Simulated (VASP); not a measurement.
Here is a VASP 6.6.1 calculation.

Contents of INCAR:

```
PREC = Accurate
ENCUT = 520
EDIFF = 1E-7
ISMEAR = -1
SIGMA = 0.05
LREAL = F
LASPH = T
NELM = 100
ALGO = Normal
ISIF = 2
LWAVE = F
LCHARG = F
GGA = PE
NBANDS = 45
```

The input KPOINTS:

```
regular mesh
0
Gamma
  9 9 4
```

File POSCAR:

```
Ge2Os
1.0
    4.5006225535     -1.5570424323      0.0000000000
    4.5006225535      1.5570424323      0.0000000000
   -3.7655867023      0.0000000000      6.7349947821
Os Ge
2 4
Direct
    0.8426020000      0.8548470000      0.7956000000
    0.1536390000      0.1456420000      0.1937680000
    0.4246000000      0.3790880000      0.1174250000
    0.6126070000      0.5916020000      0.8880150000
    0.1496190000      0.1463690000      0.5292320000
    0.8581720000      0.8631930000      0.4719770000
```

Potentials or basis: VASP PAW PBE potentials, release 64 (Os, Ge_d).

The run is started by

```sh
$ cat potpaw_PBE.64/Os/POTCAR potpaw_PBE.64/Ge_d/POTCAR > POTCAR
$ mpirun -np 1 vasp_std > vasp.out
```

Predict the band gap on the k mesh.

none (metal or under the smearing width).

Estimate the largest force.

0.998 eV/Å.

Forces in eV/Å, atoms in the order of the input:
```
Os  -0.460 -0.392  0.177
Os   0.518 -0.152  0.839
Ge  -0.169  0.324 -0.331
Ge   0.364  0.207 -0.118
Ge  -0.323  0.090  0.017
Ge   0.069 -0.077 -0.584
```

The run has no spin-orbit coupling, so splittings on Os are missing.

Time and hardware: the PBE single point behind this (6 atoms in its input) needed 8.9 min of wall time on one MPI rank of Intel Xeon 6975P-C (Granite Rapids). The host was shared, so the time is rough.
